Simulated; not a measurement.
Ca$_{2}$Mn$_{3}$O$_{8}$, several self-consistent solutions

```
CELL_PARAMETERS angstrom
5.50700 -2.92550 0.00000
5.50700 2.92550 0.00000
-1.66836 0.00000 4.65187
ATOMIC_POSITIONS crystal
Ca 0.72442 0.72442 0.66593
Ca 0.27558 0.27558 0.33407
Mn 0.74086 0.25914 0.00000
Mn 0.25914 0.74086 0.00000
Mn 0.00000 0.00000 0.50000
O 0.60385 0.60385 0.96258
O 0.39615 0.39615 0.03742
O 0.87901 0.32217 0.39171
O 0.67783 0.12099 0.60829
O 0.12099 0.67783 0.60829
O 0.32217 0.87901 0.39171
O 0.09726 0.09726 0.90202
O 0.90274 0.90274 0.09798
```

Computed with plane-wave PAW DFT: r2SCAN, 500 eV cutoff, 4×4×5 Γ-centred mesh, fermi-dirac occupations of width 0.050 eV. The atoms are fixed and numbered as listed; spin is collinear, without spin-orbit coupling.

Different starts of the self-consistent cycle ended in different solutions. Their moments in μB:

```tsv
state	Mn3	Mn4	Mn5	other atoms together	size of the net moment a cell
A	2.48	2.48	-2.52	0.15	3.00
B	0.00	0.00	0.00	0.00	0.00
C	2.47	-2.45	2.53	0.06	3.00
D	2.50	2.50	2.54	0.27	9.00
```

Site moments are taken in small spheres that don't touch (radius about 0.4 of the atom's shortest bond), so those of the magnetic atoms read low, and they needn't add up to the net moment. State B was run without spin polarisation.

Question: Rank the states by energy at zero smearing.

Answer: State A (antiparallel, not compensated) comes first by a margin too small to trust; C (antiparallel, not compensated) is level with it, D (parallel moments) lies 0.7 meV above it, B (without moments) lies 503 meV above it, all counted an atom of the cell. The two lowest differ by only 0.6 meV for each atom with a column above, which mesh or functional could overturn.

Question: Which states have a gap on the mesh, and what pressure does each exert on this cell?

Answer: A: gap 1.98 eV, -1.4 GPa; B: no gap, -6.9 GPa; C: gap 1.93 eV, -1.4 GPa; D: gap 1.94 eV, -1.2 GPa (positive in compression). Moments take up room: without them the pressure is lower, so that state wants a smaller cell.

Question: How much does the cell gain by forming moments?

Answer: 503 meV an atom of the cell, or 2181 meV for each Mn atom, against state B, which has none. A run without spin would miss this and give wrong energies and forces. That state isn't the paramagnet, which keeps its moments, so this is no ordering energy.

Of 3 runs begun from atoms with typed moments, each in a different pattern, 1 ended in state A: one start isn't enough to call a state the ground state.

The cell is that of a Crystallography Open Database entry, unchanged.

Caveats: only orders that fit this cell and collinear spins were tried, so the true order may need a larger cell or canted moments; atoms and cell are not relaxed, and each state would relax in its own way; semilocal functionals without U often misplace the states of 3d oxides, halides and chalcogenides; the k mesh is coarse, so differences of a few meV are uncertain where a state is a metal; one start a pattern, so a lower state of the same pattern may exist.
